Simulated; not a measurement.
The system is Te3As2 (Kalgoorlieite).

```xyz
10
Lattice="7.1787 -2.0099 0.0000 7.1787 2.0099 0.0000 -0.8812 0.0000 9.8597" Properties=species:S:1:pos:R:3 pbc="T T T"
Te    8.1320    0.0000    9.5097
Te    5.3441    0.0000    0.3500
Te    2.6092    0.0000    6.5173
Te   10.8670    0.0000    3.3424
Te   13.3139    0.0000    7.0319
Te    0.1622    0.0000    2.8278
As    5.0590    0.0000    5.5155
As    8.4171    0.0000    4.3442
As   10.6914    0.0000    8.4715
As    2.7847    0.0000    1.3882
```

Below is the output of the program for this cell. Logs are shortened: lines on timing, memory, paths and dates and some standing lists are left out, and cuts for length are marked.

```text
Warning: RAYON_NUM_THREADS=4 ignored (pool sized by the plan → 4); use --threads N
scf.n_extra_bands = 25 over 78 filled bands (N_el = 156.0): the run solves 103 bands
[... 81 lines left out ...]
  k-point 1: bands = ["-28.7034", "-28.7034", "-28.6961", "-28.6960", "-28.5967", "-28.5966", "-28.5748", "-28.5745", "-28.5677", "-28.5676", "-28.5535", "-28.5534", "-28.5327", "-28.5304", "-28.5084", "-28.5073", "-28.5011", "-28.4940", "-28.4879", "-28.4868", "-28.4790", "-28.4785", "-28.4773", "-28.4767", "-28.4704", "-28.4700", "-28.4248", "-28.4227", "-28.4207", "-28.4199", "-27.8309", "-27.8308", "-27.8307", "-27.8305", "-27.8171", "-27.8171", "-27.8138", "-27.8133", "-27.8114", "-27.8077", "-27.7950", "-27.7946", "-27.7939", "-27.7937", "-27.7829", "-27.7819", "-27.7734", "-27.7729", "-27.7608", "-27.7603", "-5.2803", "-4.8924", "-3.8656", "-2.9435", "-2.4865", "-2.2537", "-1.4144", "-0.5469", "0.3378", "0.8192", "3.4323", "4.1714", "5.1560", "5.6621", "5.8338", "5.9503", "6.3123", "6.4993", "6.6526", "7.3617", "7.3924", "7.8255", "7.9572", "8.1435", "8.4141", "8.7957", "8.8256", "9.1614", "9.7715", "10.4042", "10.4561", "10.8128", "10.9312", "11.1731", "11.6059", "11.6895", "11.8155", "11.9879", "12.2430", "12.5520", "13.6159", "14.4558", "15.3921", "15.7605", "16.3562", "16.4286", "16.7182", "16.7751", "17.4054", "17.5938", "17.8022", "18.0944", "18.0973"]
  k-point 2: bands = ["-28.7031", "-28.7031", "-28.6953", "-28.6952", "-28.5969", "-28.5968", "-28.5747", "-28.5744", "-28.5676", "-28.5675", "-28.5535", "-28.5535", "-28.5326", "-28.5306", "-28.5085", "-28.5075", "-28.5006", "-28.4939", "-28.4880", "-28.4870", "-28.4790", "-28.4784", "-28.4771", "-28.4766", "-28.4699", "-28.4695", "-28.4247", "-28.4230", "-28.4200", "-28.4193", "-27.8317", "-27.8315", "-27.8305", "-27.8303", "-27.8171", "-27.8170", "-27.8144", "-27.8142", "-27.8108", "-27.8077", "-27.7952", "-27.7944", "-27.7942", "-27.7936", "-27.7830", "-27.7817", "-27.7735", "-27.7730", "-27.7605", "-27.7601", "-5.2359", "-4.2490", "-4.1255", "-2.8262", "-2.4798", "-2.2273", "-1.1533", "-0.3576", "-0.2157", "0.5569", "3.3765", "4.6866", "4.8213", "5.1190", "5.3569", "5.4228", "5.6930", "5.9600", "6.3069", "7.2148", "7.4896", "7.7007", "7.8322", "8.0884", "8.3885", "8.5600", "8.7823", "9.0770", "10.4086", "10.5721", "10.7190", "11.0038", "11.2145", "11.3342", "11.6195", "11.6883", "12.1161", "12.3373", "12.5662", "12.6169", "13.9557", "14.9403", "15.3789", "15.5152", "15.7441", "15.8913", "16.4140", "16.7909", "17.3901", "17.5737", "17.7113", "18.1156", "18.3488"]
  k-point 43: bands = ["-28.7031", "-28.7031", "-28.6953", "-28.6952", "-28.5969", "-28.5968", "-28.5741", "-28.5738", "-28.5680", "-28.5676", "-28.5538", "-28.5537", "-28.5326", "-28.5306", "-28.5085", "-28.5075", "-28.4983", "-28.4963", "-28.4890", "-28.4860", "-28.4798", "-28.4776", "-28.4770", "-28.4767", "-28.4700", "-28.4696", "-28.4247", "-28.4229", "-28.4200", "-28.4193", "-27.8317", "-27.8315", "-27.8305", "-27.8303", "-27.8171", "-27.8170", "-27.8144", "-27.8142", "-27.8108", "-27.8077", "-27.7952", "-27.7944", "-27.7942", "-27.7936", "-27.7837", "-27.7810", "-27.7734", "-27.7732", "-27.7604", "-27.7602", "-4.9287", "-4.5980", "-4.0522", "-2.8999", "-2.7595", "-2.2252", "-1.4134", "-0.6153", "0.5548", "1.1461", "4.1808", "4.3690", "4.6348", "5.1337", "5.3192", "5.5645", "5.9279", "6.1067", "6.5010", "6.6923", "6.7843", "7.1071", "7.2628", "7.5848", "8.1269", "8.2910", "8.5435", "8.6363", "10.4958", "10.5737", "10.7869", "10.9766", "11.3185", "11.6745", "11.8088", "12.0297", "12.1585", "12.6417", "13.4652", "13.9061", "14.2278", "14.6818", "14.7707", "14.9528", "15.7354", "16.3077", "16.8719", "17.2182", "17.9984", "18.2651", "18.2889", "18.3343", "18.4952"]
```

Task: Write the input and the command behind it.

Result: Band structure with r2SCAN, no spin polarisation. The files as run (others can give the same):

input.yaml
```yaml
crystal:
  lattice:
    - [7.17865, -2.00995, 0.0]
    - [7.17865, 2.00995, 0.0]
    - [-0.8811692412, 0.0, 9.859702925]
  atoms:
    - { symbol: Te, position: [0.6256, 0.6256, 0.9645] }
    - { symbol: Te, position: [0.3744, 0.3744, 0.0355] }
    - { symbol: Te, position: [0.2223, 0.2223, 0.661] }
    - { symbol: Te, position: [0.7777, 0.7777, 0.339] }
    - { symbol: Te, position: [0.9711, 0.9711, 0.7132] }
    - { symbol: Te, position: [0.0289, 0.0289, 0.2868] }
    - { symbol: As, position: [0.3867, 0.3867, 0.5594] }
    - { symbol: As, position: [0.6133, 0.6133, 0.4406] }
    - { symbol: As, position: [0.7974, 0.7974, 0.8592] }
    - { symbol: As, position: [0.2026, 0.2026, 0.1408] }
hamiltonian:
  xc: r2scan
  pseudopotentials: { kind: paw }
kpoints:
  mp_grid: { grid: [7, 7, 3] }
  band_path:
    path:
      - [[0.0, 0.0, 0.0], [0.5, 0.5, -1.0], [0.0635098875, 0.0635098875, -1.3850471493], [0.5, 0.5, -0.5], [0.7327953914, 0.2672046086, -0.5]]
      - [[0.2672046086, -0.2672046086, 0.5], [0.0, 0.0, 0.5], [0.9364901125, 0.9364901125, 0.3850471493]]
      - [[0.5, 0.5, -1.0], [0.6937890436, 0.3062109564, -1.0]]
      - [[0.3062109564, -0.3062109564, 0.0], [0.0, 0.0, 0.0], [0.5, 0.0, -0.5]]
      - [[0.5, 0.0, 0.0], [0.0, 0.0, 0.0]]
    npoints: 10
scf:
  occupations: { method: fermi_dirac, width: 0.05 }
  n_extra_bands: 25
output:
  forces: true
  stress: true
  eigenvalues: true
  fatbands: false
  write_density: true
  write_potential: true
  elf: true
  volumetric_format: npy
```

Potentials or basis: built-in PAW.
The run is started by
```console
$ dft run input.yaml --threads 4 --pin off --max-ram 11264MiB --backend cpu --events-out ev --progress --plain --runs-dir out
```

Caveat: spin-orbit coupling is left out, which moves the levels of the heavy elements.

Cost: the r2SCAN band structure behind this (10 atoms in its input) took 74 s on 4 threads of Arm Neoverse V2, with a peak memory of 3.4 GiB. The host was shared with other jobs. The program was a development build.
